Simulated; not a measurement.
# Fe on an Al site in AlN

Level of theory: DFT PBE, scalar-relativistic, plane waves, PAW. (420 eV cutoff, 2×2×2 k-mesh, Gaussian smearing of 0.01 eV, collinear spin)

Host crystal, relaxed:

```cif
data_structure
_symmetry_space_group_name_H-M 'P 1'
_symmetry_Int_Tables_number 1
_cell_length_a 3.1302
_cell_length_b 3.1302
_cell_length_c 5.0180
_cell_angle_alpha 90.000
_cell_angle_beta 90.000
_cell_angle_gamma 120.000
_cell_volume 42.58
loop_
_atom_site_label
_atom_site_type_symbol
_atom_site_fract_x
_atom_site_fract_y
_atom_site_fract_z
_atom_site_occupancy
Al1 Al 0.66667 0.33333 0.49923 1
Al2 Al 0.33333 0.66667 0.99923 1
N1 N 0.66667 0.33333 0.88077 1
N2 N 0.33333 0.66667 0.38077 1
```

Supercell of 72 atoms, rows in host cell vectors: 0 -3 0; -3 0 0; 0 0 -2. Atoms relax at the host's cell from a start displaced at random by 0.06 Å near the defect, so other minima may exist. The cell is small, so energies carry finite-size errors of tenths of an eV. The host's Kohn–Sham gap is 4.03 eV. Atoms are taken from and returned to the elements' standard states. Charged cells are corrected for image charges with the computed static dielectric tensor (mean 8.8) and aligned with the host's potential at far atoms (alignment terms reach 0.13 eV). No band-filling term is added, and the Fermi level counts from the host's valence band top.

Defect: Fe on an Al site at (0.667, 0.333, 0.499) of the host cell.

What is the formation energy of the neutral defect?

3.85 eV.

Does the neutral defect carry a moment, and how do its surroundings relax?

It changes the cell's moment by 5.00 μB. The nearest neighbours before are 3 N at 1.90 Å, 1 N at 1.92 Å; after relaxation the atoms near the site are 3 N at 1.96 Å, 1 N at 1.98 Å; the largest move is 0.06 Å.

Charges 0, -1 were computed. Which is stable where in the gap?

Among the charges computed the stable one is 0 at the valence band top, changing to -1 at 2.74 eV. Levels between neighbouring charges: (0/-1) 2.74 eV.

Cost: 3 runs of about 2.8 core-hours in all, on AMD EPYC (Zen 3) (shared hosts).